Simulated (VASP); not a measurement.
# RbCl: molecular dynamics at constant energy

RbCl, Fm-3m (no. 225), 8 atoms in the cell. PBE, molecular dynamics; PAW potentials Rb_pv, Cl (PBE set).

Ensemble: NVE; Starting temperature (K): 1000.

## Input

INCAR:
```
GGA      = PE             # functional
PREC     = Normal         # precision mode
ENCUT    = 260            # plane-wave cutoff, eV
EDIFF    = 1E-6           # SCF threshold, eV
NELMIN   = 4            
NELM     = 60             # most SCF steps
ALGO     = Normal         # electronic algorithm
LREAL    = Auto         
LASPH    = T              # aspherical terms in the spheres
ISMEAR   = 0              # smearing method
SIGMA    = 0.05           # smearing width, eV
ISYM     = 0            
LWAVE    = F              # write WAVECAR
LCHARG   = F              # write CHGCAR
IBRION   = 0              # ionic algorithm
NSW      = 60             # ionic steps
POTIM    = 2.0            # step
TEBEG    = 1000         
ISIF     = 2              # what is computed and relaxed
RANDOM_SEED= 960564 0 0   
MDALGO   = 1            
ANDERSEN_PROB= 0.0          
KPAR     = 2             
```

KPOINTS:
```
k-points
0
Monkhorst-Pack
  2 2 2
```

POSCAR:
```
RbCl
1.0
    6.5480000000      0.0000000000      0.0000000000
    0.0000000000      6.5480000000      0.0000000000
    0.0000000000      0.0000000000      6.5480000000
Rb Cl
4 4
Direct
    0.0000000000      0.0000000000      0.0000000000
    0.0000000000      0.5000000000      0.5000000000
    0.5000000000      0.0000000000      0.5000000000
    0.5000000000      0.5000000000      0.0000000000
    0.5000000000      0.0000000000      0.0000000000
    0.5000000000      0.5000000000      0.5000000000
    0.0000000000      0.0000000000      0.5000000000
    0.0000000000      0.5000000000      0.0000000000
```

Commands:
```
cat potpaw_PBE.64/Rb_pv/POTCAR potpaw_PBE.64/Cl/POTCAR > POTCAR
mpirun -np 2 vasp_std > vasp.out
```

## Result

- Rise of the mean potential energy above the start (meV/atom): 48.5
- Mean temperature (K): 572
- Electronic steps per ionic step after the first: 4.2

Course of the run:

| Time (fs) | Temperature (K) | Potential energy less the first (meV/atom) |
|---|---|---|
| 2 | 1000 | 0.0 |
| 12 | 959 | 4.6 |
| 20 | 871 | 14.7 |
| 30 | 707 | 33.2 |
| 38 | 558 | 50.0 |
| 48 | 392 | 68.9 |
| 56 | 305 | 78.7 |
| 66 | 276 | 82.0 |
| 74 | 313 | 77.8 |
| 84 | 406 | 67.2 |
| 92 | 494 | 57.3 |
| 102 | 590 | 46.4 |
| 110 | 642 | 40.5 |
| 120 | 666 | 37.8 |

The mean temperature lies below the starting 1000 K, since the atoms start on their sites and part of their kinetic energy turns into potential energy.

REPORT:
```
MDALGO =   1
         ANDERSEN_PROB =  0.00000000
               SCALING =       0
                 CNEXP =     9.000   14.000
           RANDOM_SEED =            960564                0                0

   original number of atomic DOF:         21
   number of independent constraints:      0
   number of active DOF:                  21

========================================
         MD step No.       1
========================================

  Atomic velocities initialized by STEP_tb

  >Energies
                    E_tot             E_pot             E_kin               EPS                ES
   e_b>   -0.25588149E+02   -0.26492974E+02    0.90482564E+00    0.00000000E+00    0.00000000E+00

  >Temperature
               T_sim     T_inst
   tmprt>   1000.000   1000.000

  >Thermostat, num. of collisions:                0

           RANDOM_SEED =            960564               96                0

[... steps left out ...]

========================================
         MD step No.      60
========================================

  >Energies
                    E_tot             E_pot             E_kin               EPS                ES
   e_b>   -0.25587804E+02   -0.26190197E+02    0.60239243E+00    0.00000000E+00    0.00000000E+00

  >Temperature
               T_sim     T_inst
   tmprt>   1000.000    665.755

  >Thermostat, num. of collisions:                0

           RANDOM_SEED =            960564             2928                0
```

OSZICAR:
```
N       E                     dE             d eps       ncg     rms          rms(c)
DAV:   1     0.292654661041E+03    0.29265E+03   -0.16510E+04   264   0.839E+02
DAV:   2    -0.149915173604E+01   -0.29415E+03   -0.29148E+03   365   0.223E+02
DAV:   3    -0.275241179936E+02   -0.26025E+02   -0.25997E+02   269   0.636E+01
DAV:   4    -0.278787865345E+02   -0.35467E+00   -0.35452E+00   333   0.887E+00
DAV:   5    -0.278841566734E+02   -0.53701E-02   -0.53701E-02   310   0.111E+00    0.749E+00
DAV:   6    -0.265055066339E+02    0.13787E+01   -0.33876E+00   268   0.638E+00    0.657E+00
DAV:   7    -0.264242175865E+02    0.81289E-01   -0.82442E-01   312   0.327E+00    0.383E+00
DAV:   8    -0.264825157312E+02   -0.58298E-01   -0.79434E-02   268   0.153E+00    0.345E-01
DAV:   9    -0.264877500906E+02   -0.52344E-02   -0.66781E-03   312   0.354E-01    0.219E-01
DAV:  10    -0.264927909776E+02   -0.50409E-02   -0.51928E-03   266   0.339E-01    0.473E-02
DAV:  11    -0.264929532593E+02   -0.16228E-03   -0.25732E-04   328   0.667E-02    0.159E-02
DAV:  12    -0.264929632555E+02   -0.99962E-05   -0.10440E-05   343   0.150E-02    0.102E-02
[... left out ...]
     58 T=   662. E= -.25587804E+02 F= -.26187119E+02 E0= -.26187119E+02  EK= 0.59931E+00 SP= 0.00E+00 SK= 0.00E+00
     59 T=   665. E= -.25587800E+02 F= -.26189596E+02 E0= -.26189596E+02  EK= 0.60180E+00 SP= 0.00E+00 SK= 0.00E+00
[... last step whole ...]
       N       E                     dE             d eps       ncg     rms          rms(c)
DAV:   1    -0.261901944647E+02   -0.59819E-03   -0.98313E-03   252   0.148E+00    0.106E-02
DAV:   2    -0.261901969256E+02   -0.24609E-05   -0.32910E-05   232   0.276E-02    0.576E-03
DAV:   3    -0.261901969136E+02    0.11967E-07   -0.55634E-07   141   0.467E-03    0.365E-03
DAV:   4    -0.261901968727E+02    0.40875E-07   -0.96801E-08   132   0.200E-03
     60 T=   666. E= -.25587804E+02 F= -.26190197E+02 E0= -.26190197E+02  EK= 0.60239E+00 SP= 0.00E+00 SK= 0.00E+00
```

Limits: 120 fs of 8 atoms are too short for converged averages.

VASP 6.6.1 took 196 s on 2 cores (Intel Xeon Platinum 8259CL @ 2.50GHz (Skylake/Cascade Lake)), a shared host.
